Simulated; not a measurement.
# Work and stress of cleavage in CuI

Method: DFT PBE, scalar-relativistic, plane waves, PAW. Cutoff 420 eV, Γ-centred 5×6×3 k-points, Gaussian smearing of 0.05 eV. No spin polarisation. Energies are free energies at this smearing, counted from the undisturbed cell; pressure is positive in compression.

The starting cell (relaxed at this level):

```
CELL_PARAMETERS angstrom
-0.00231 0.00000 -6.07896
-4.29889 0.00000 0.00161
0.00000 8.59773 0.00000
ATOMIC_POSITIONS crystal
Cu 0.73183 0.53662 0.37504
Cu 0.23183 0.03662 0.12496
Cu 0.73172 0.53628 0.87498
Cu 0.23172 0.03628 0.62502
I 0.98180 0.03657 0.37498
I 0.48180 0.53657 0.12502
I 0.98174 0.03633 0.87501
I 0.48174 0.53633 0.62499
```

The cut lies on the cell's a–b face, a (0 -1 0) plane (indices in the standard cell, whose axes needn't be the Cartesian ones shown) of area 26.13 Å², between layers 2.15 Å apart. Vector c is lengthened by d along the normal with the atoms' Cartesian places fixed: one unrelaxed cut a cell. The traction is positive where the two halves pull on each other.

```
d (Å) energy (J/m²) traction (GPa)
-0.30          0.175          -13.92
 0.00          0.000            0.00
 0.25          0.060            4.02
 0.50          0.174            4.77
 0.75          0.287            4.15
 1.00          0.379            3.17
 1.50          0.492            1.51
 2.00          0.543            0.65
 3.00          0.576            0.14
 4.50          0.585            0.02
 6.00          0.587            0.00
```

Q: What are the work of separation and the cleavage stress, and do they fit the universal binding curve?

A: The energy levels off near W ≈ 0.587 J/m² (the traction is down to 0.00 GPa), the energy of the two unrelaxed faces, 0.293 J/m² each on average. The largest sampled traction is 4.77 GPa at d = 0.50 Å, and a parabola through it and its two neighbours peaks at σ_max ≈ 4.77 GPa, d ≈ 0.51 Å. The curve E = W[1 − (1 + d/ℓ)exp(−d/ℓ)] peaks in traction at d = ℓ with σ_max = W/(eℓ); with 1 J/m² per Å = 10 GPa this W and σ_max give ℓ = 0.45 Å. A parabola through that curve at the same three d peaks at 0.50 Å, against 0.51 Å here, a fair fit. Real crystals break at far lower stress, because cracks concentrate it, and on the plane of lowest W, which needn't be this one.

The cut is rigid; relaxing the faces lowers these energies and usually the stresses.

Cost: 11 runs of about 15 core-minutes in all, on AMD EPYC 7B13 (Zen 3) (shared hosts).